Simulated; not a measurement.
A calculation with the program of Ta2C (native input, structure typed inline):

input.yaml

```yaml
crystal:
  lattice:
    - [3.3457293519, 0.0, 0.0]
    - [-1.6728646759, 2.8974866129, 0.0]
    - [0.0, 0.0, 5.3283478754]
  atoms:
    - { symbol: Ta, position: [0.6666666667, 0.3333333333, 0.74799] }
    - { symbol: Ta, position: [0.3333333333, 0.6666666667, 0.25201] }
    - { symbol: C, position: [0.0, 0.0, 0.0] }
hamiltonian:
  xc: pbe
  pseudopotentials: { kind: nc_fr, accuracy: standard }
  dispersion: d4
  hubbard: { sites: [{ species: Ta, l: d, u_eff: 7.0 }] }
magnetization:
  noncollinear: true
  spin_orbit: true
kpoints:
  mp_grid: { grid: [10, 10, 6] }
scf:
  occupations: { method: methfessel_paxton, width: 0.1 }
output:
  forces: true
  stress: true
  eigenvalues: true
  write_density: true
  write_potential: true
  elf: true
  volumetric_format: npy
```

Potentials or basis: PseudoDojo standard (PBE files).

Launch:

```bash
$ dft run input.yaml --threads 2 --pin off --max-ram 5120MiB --backend cpu --events-out ev --progress --plain --runs-dir out
```

The cell isn't the ideal one: volume scaled by 1.25.

**Question.** Write the same calculation in another form: native input, Cartesian positions.

**Answer.** As run:

Contents of input.yaml:

```yaml
crystal:
  lattice:
    - [3.3457293519, 0.0, 0.0]
    - [-1.6728646759, 2.8974866129, 0.0]
    - [0.0, 0.0, 5.3283478754]
  atoms:
    - { symbol: Ta, position_ang: [1.672864676, 0.965828871, 3.985550927] }
    - { symbol: Ta, position_ang: [0.0, 1.931657742, 1.342796948] }
    - { symbol: C, position_ang: [0.0, 0.0, 0.0] }
hamiltonian:
  xc: pbe
  pseudopotentials: { kind: nc_fr, accuracy: standard }
  dispersion: d4
  hubbard: { sites: [{ species: Ta, l: d, u_eff: 7.0 }] }
magnetization:
  noncollinear: true
  spin_orbit: true
kpoints:
  mp_grid: { grid: [10, 10, 6] }
scf:
  occupations: { method: methfessel_paxton, width: 0.1 }
output:
  forces: true
  stress: true
  eigenvalues: true
  write_density: true
  write_potential: true
  elf: true
  volumetric_format: npy
```

Potentials or basis: PseudoDojo standard (PBE files).

Run with:

```console
$ dft run input.yaml --threads 2 --pin off --max-ram 5120MiB --backend cpu --events-out ev --progress --plain --runs-dir out
```

Both were run:

|  | native input, structure typed inline | native input, Cartesian positions |
| --- | --- | --- |
| Pressure | -21.2 GPa | -21.2 GPa |
| Largest force | 1.432 eV/Å | 1.432 eV/Å |
| Band gap on the k mesh | 1.84 eV, indirect (least direct gap 2.30 eV) | 1.84 eV, indirect (least direct gap 2.30 eV) |

Keys that steer only the numerical path or the files written may differ.

Caveat: the U is typed as a test and isn't derived for this compound.

Time and hardware: of two timed runs behind this (inputs of 3 atoms), the shorter needed 70 s of wall time and the longer 2.7 min, on 2 threads of Arm Neoverse V2 or Intel Xeon 6975P-C (Granite Rapids). The hosts were shared, so the times are rough. The program was a development build.
